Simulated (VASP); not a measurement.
Crystal: SnAu (Yuanjiangite).

```xyz
4
Lattice="4.3140 0.0000 0.0000 -2.1570 3.7360 0.0000 0.0000 0.0000 5.5120" Properties=species:S:1:pos:R:3 pbc="T T T"
Sn    0.0000    2.4907    1.3780
Sn    2.1570    1.2453    4.1340
Au    0.0000    0.0000    0.0000
Au    0.0000    0.0000    2.7560
```

- Program: VASP 6.6.1
- Task: relaxation of cell and atoms
- Functional: PBE
- Potentials or basis: VASP PAW PBE potentials, release 64 (Sn_d, Au)
- Cutoff: 600 eV
- k mesh: 12 × 12 × 7
- Occupations: methfessel-paxton, width 0.1 eV
- Spin: no spin polarisation

At the start: pressure 6.6 GPa; volume 22.21 Å³/atom.

Problem. Where does the relaxation end?

Solution. Over 10 steps the energy falls by 32.2 meV/atom and the volume is 23.88 Å³/atom (+7.5 %); space group P6_3/mmc (No. 194, to 0.05 Å).

Step by step:
```tsv
step	energy change (eV)	largest force (eV/Å)	pressure (GPa)	volume (Å³)
1	0.0000	0.0000	6.56	88.84
2	-0.0622	0.0000	-3.54	101.04
3	-0.1286	0.0000	0.02	95.55
4	-0.1286	0.0000	-0.12	95.69
5	-0.1287	0.0000	0.06	95.46
6	-0.1287	0.0000	0.03	95.49
7	-0.1287	0.0000	0.03	95.48
8	-0.1287	0.0000	0.03	95.47
9	-0.1287	0.0000	0.04	95.49
10	-0.1287	0.0000	-0.01	95.50
```

Final structure:
```yaml
crystal:
  lattice:
    - [4.40698, 0.00000, 0.00000]
    - [-2.20349, 3.81656, 0.00000]
    - [0.00000, 0.00000, 5.67814]
  atoms:
    - { symbol: Sn, position: [0.33333, 0.66667, 0.25000] }
    - { symbol: Sn, position: [0.66667, 0.33333, 0.75000] }
    - { symbol: Au, position: [0.00000, 0.00000, 0.00000] }
    - { symbol: Au, position: [0.00000, 0.00000, 0.50000] }
```

Run time: the PBE cell relaxation behind this (4 atoms in its input) took 10 min of wall time on one MPI rank of Intel Xeon Platinum 8488C (Sapphire Rapids). The command was `mpirun -np 1 vasp_std > vasp.out`. The host was shared with other jobs.
